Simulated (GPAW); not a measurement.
The system is CsI.

```
CELL_PARAMETERS angstrom
0.00000 3.90508 3.90508
3.90508 0.00000 3.90508
3.90508 3.90508 0.00000
ATOMIC_POSITIONS crystal
Cs 0.00000 0.00000 0.00000
I 0.50000 0.50000 0.50000
```

The cell comes from a database or a generator and needn't be the stable form of this composition.

| Property | Result |
| --- | --- |
| Program | GPAW 26.7.0 |
| Task | relaxation of cell and atoms |
| Functional | RPBE |
| Potentials or basis | the program's PAW data sets (release 1.2.1) made for this functional |
| Cutoff | 600 eV |
| Basis | pw |
| k mesh | 6 × 6 × 6 |
| Occupations | fermi-dirac, width 0.05 eV |
| Spin | no spin polarisation |

At the start: pressure 1.0 GPa; volume 59.55 Å³/atom.

**Question.** How do energy, volume and symmetry change on relaxing?

**Answer.** Over 4 steps the energy falls by 22.8 meV/atom and the volume is 67.30 Å³/atom (+13.0 %); space group Fm-3m (No. 225, to 0.05 Å).

Step by step:
| step | energy change (eV) | largest force (eV/Å) | pressure (GPa) | volume (Å³) |
| --- | --- | --- | --- | --- |
| 1 | 0.0000 | 0.0000 | 1.03 | 119.10 |
| 2 | -0.0061 | 0.0000 | 0.95 | 120.09 |
| 3 | -0.0446 | 0.0000 | 0.12 | 132.55 |
| 4 | -0.0455 | 0.0000 | 0.02 | 134.60 |

Final structure:
```
Cs I
1.0
     0.00000    4.06764    4.06764
     4.06764    0.00000    4.06764
     4.06764    4.06764    0.00000
Cs I
1 1
Cartesian
  0.0000 0.0000 0.0000
  4.0676 4.0676 4.0676
```

Caveat: the real-space grid changes only in steps as the cell moves.

Run time: the RPBE cell relaxation behind this (2 atoms in its input) took 85 s of wall time on one thread of Arm Neoverse V1. The host was shared with other jobs.
